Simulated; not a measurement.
# V4GeS8: what each run costs

Cell: 13 atoms, space group Imm2, a = 6.846 Å, b = 6.846 Å, c = 6.846 Å, α = 120.33°, β = 119.04°, γ = 90.56°.

All runs are DFT with the program on 1 thread of Intel Xeon Platinum 8259CL CPU @ 2.50GHz (Skylake/Cascade Lake) (x86_64; 36 cores open to the job, memory cap 2.5 GiB, no GPU), a shared host.

Question: Rank the runs by wall time, shortest first.
A. single point, PBE, 420 eV, 7×7×7 k-points, smearing 0.05 eV
B. single point, r2SCAN, 500 eV, 7×7×7 k-points, smearing 0.05 eV
C. single point, PBE, 420 eV, 6×6×6 k-points, smearing 0.02 eV

Answer: C (92 s, 0.95 GiB), A (2.3 min, 1.1 GiB), B (4.7 min, 1.6 GiB).
